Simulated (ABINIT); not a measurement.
TiCo3:

```xyz
4
Lattice="3.5710 0.0000 0.0000 0.0000 3.5710 0.0000 0.0000 0.0000 3.5710" Properties=species:S:1:pos:R:3 pbc="T T T"
Co    1.7855    1.7855    0.0000
Co    1.7855    0.0000    1.7855
Co    0.0000    1.7855    1.7855
Ti    0.0000    0.0000    0.0000
```

Base run:

* Program: ABINIT 10.8.3 (patched build)
* Functional: PBE
* Potentials or basis: JTH PAW PBE v2.0
* Cutoff: 707 eV
* k mesh: 8 × 8 × 8
* Occupations: fermi-dirac, width 0.05 eV
* Spin: collinear spin, ferromagnetic start
* Starting moments: [2.0, 2.0, 2.0, 1.0] μB

Its results: band gap on the k mesh none (metal or under the smearing width); pressure 2.7 GPa; net moment 1.44 μB per cell; site moments Co +0.59; Ti -0.21 μB.

Question: After a change of settings the same cell gave: band gap on the k mesh none (metal or under the smearing width); pressure 5.9 GPa; net moment 2.55 μB per cell; site moments Co +1.05; Ti -0.38 μB. Which change was it?
A. potentials or basis from JTH PAW PBE v2.0 to PseudoDojo NC SR PBE v0.5 stringent; cutoff from 707 eV to 1415 eV; k mesh from 8 × 8 × 8 to 5 × 5 × 5
B. potentials or basis from JTH PAW PBE v2.0 to PseudoDojo NC SR PBE v0.4 stringent; cutoff from 707 eV to 1415 eV; k mesh from 8 × 8 × 8 to 5 × 5 × 5
C. potentials or basis from JTH PAW PBE v2.0 to SPMS NC PBE v1.0; cutoff from 707 eV to 816 eV; k mesh from 8 × 8 × 8 to 5 × 5 × 5
D. moments at the start from [2.0, 2.0, 2.0, 1.0] to [5.0, 5.0, 5.0, 2.5]

Answer: D.

Caveats: small starting moments can end in a higher magnetic state in this program (some runs); the moment fell far below its start of 5 μB, so a state of higher moment may lie lower in energy (some runs).

Timing: 8 timed runs behind this (PBE single point; inputs of 4 atoms) took 1.8 to 5.2 min of wall time each (median 4.6 min), on one thread of Arm Neoverse V1 or Intel Xeon 6975P-C (Granite Rapids). Launch command: `abinit run.abi > log 2>&1`. The hosts were shared with other jobs, which can slow a run.
